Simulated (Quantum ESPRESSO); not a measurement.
Crystal: TaF3.

```
Ta F
1.0
     3.90120    0.00000    0.00000
     0.00000    3.90120    0.00000
     0.00000    0.00000    3.90120
Ta F
1 3
Direct
  0.00000 0.00000 0.00000
  0.00000 0.00000 0.50000
  0.00000 0.50000 0.00000
  0.50000 0.00000 0.00000
```

```yaml
Program: Quantum ESPRESSO 7.5
Task: phonons
Functional: AM05
Potentials_or_basis: GBRV 1.5 PBE
Cutoff: 762 eV
Density_cutoff: 6095 eV
k_mesh: 6 × 6 × 6, shifted
Occupations: cold, width 0.136 eV
Spin: no spin polarisation
Mixing_beta: 0.5
Most_SCF_iterations: 120
SCF_threshold: 8e-10 Ry
```

At Γ the optical frequencies are 221 221 221 258 258 258 755 755 755 cm⁻¹, at a pressure of 21.6 GPa.

How do the modes respond when the cell is scaled evenly, at fixed shape?

The highest mode has a Grüneisen parameter of 2.06 and moves by +7.5 cm⁻¹ per GPa. 6 of the listed modes soften on compression, the most with -0.96. The pressures give a bulk modulus of about 208 GPa.

Frequencies at 99 % and 101 % of the volume (pressures 23.7 and 19.5 GPa), ions relaxed:
```csv
mode,99 % (cm⁻¹),101 % (cm⁻¹),Grüneisen parameter
4,218.8,223.0,-0.96
5,218.8,223.0,-0.96
6,218.8,223.0,-0.96
7,255.3,259.6,-0.83
8,255.3,259.6,-0.83
9,255.3,259.6,-0.83
10,770.9,739.8,2.06
11,770.9,739.8,2.06
12,770.9,739.8,2.06
```

Modes are matched by their order; those that don't vary smoothly over the three volumes are left out.

Caveat: the mesh is thin for the phonons of a metal; the potentials were made for another functional, which shifts forces and pressure; the cell is more than 3 GPa from zero pressure, which shifts response properties.

The AM05 phonon run behind this took 51 min on one thread of Intel Xeon at 2.5 GHz (Skylake/Cascade Lake). The host was shared with other jobs.
